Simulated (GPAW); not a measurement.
Runs of GPAW 26.7.0 on CdO2. It takes space group P-3m1 (No. 164, trigonal). The conventional cell has a = 3.476 Å, b = 3.476 Å, c = 4.148 Å, α = 90.00°, β = 90.00°, γ = 120.00°. Cd (site symmetry -3m) has 6 O at 2.25 Å as nearest neighbours. Around O (site symmetry 3m) lie 3 Cd at 2.25 Å. The cell comes from a database or a generator and needn't be the stable form of this composition.

```csv
task,level,potentials or basis,cell,k mesh,optimizer,fmax,max steps,convergence,gap on the mesh (eV),pressure (GPa),relaxed volume (Å³/atom),largest force (eV/Å)
relaxation of cell and atoms,PBEsol+D3(BJ),"PAW data sets generated in the run's folder for this functional, pw",relaxed,7 × 7 × 5,BFGS,0.02 eV/Å,60,density=1e-05 forces=0.0001,none,0.0,11.34,-
relaxation of cell and atoms,PBEsol+D3(BJ)+ATM,"PAW data sets generated in the run's folder for this functional, pw",relaxed,7 × 7 × 5,BFGS,0.02 eV/Å,60,density=1e-05 forces=0.0001,none,0.0,(a),-
relaxation of cell and atoms,PBEsol+D4,"PAW data sets generated in the run's folder for this functional, pw",relaxed,7 × 7 × 5,BFGS,0.02 eV/Å,60,density=1e-05 forces=0.0001,none,0.0,11.40,-
relaxation of cell and atoms,PBEsol,"PAW data sets generated in the run's folder for this functional, pw",relaxed,7 × 7 × 5,BFGS,0.02 eV/Å,60,density=1e-05 forces=0.0001,none,0.1,11.60,0.01
single point,PBE,"GPAW PAW data sets (gpaw-data 1.2.1), pw","atoms moved at random, drawn with an rms of 0.05 Å",9 × 9 × 7,-,-,-,-,none,-6.8,-,0.51
```

Alike in all rows: no spin polarisation; cutoff (eV) 800; smearing fermi-dirac 0.05 eV.

Question: Estimate the missing entries.

Answer: (a) 11.39.

Caveats: the real-space grid changes only in steps as the cell moves (some runs); the volume moved by over 15 % at a fixed basis, so the end points are rough (some runs); pairwise dispersion overbinds metals, which lowers pressure and volume (some runs).

A k mesh can miss the band edges, and the runs leave out spin-orbit coupling on Cd.

A gap of «none» marks a metal or a gap under the smearing width.

Cost: 5 timed runs behind this (inputs of 3 atoms) needed 3.5 to 11 min of wall time each (median 6 min), on one thread of Arm Neoverse V1 or Intel Xeon Platinum 8488C (Sapphire Rapids). Of these: PBE single point, 3.5 min; PBEsol cell relaxation, 5.6 min; PBEsol+D3(BJ) cell relaxation, 6.2 min; PBEsol+D4 cell relaxation, 11 min. This isn't a like-for-like benchmark. The hosts were shared, so the times are rough.
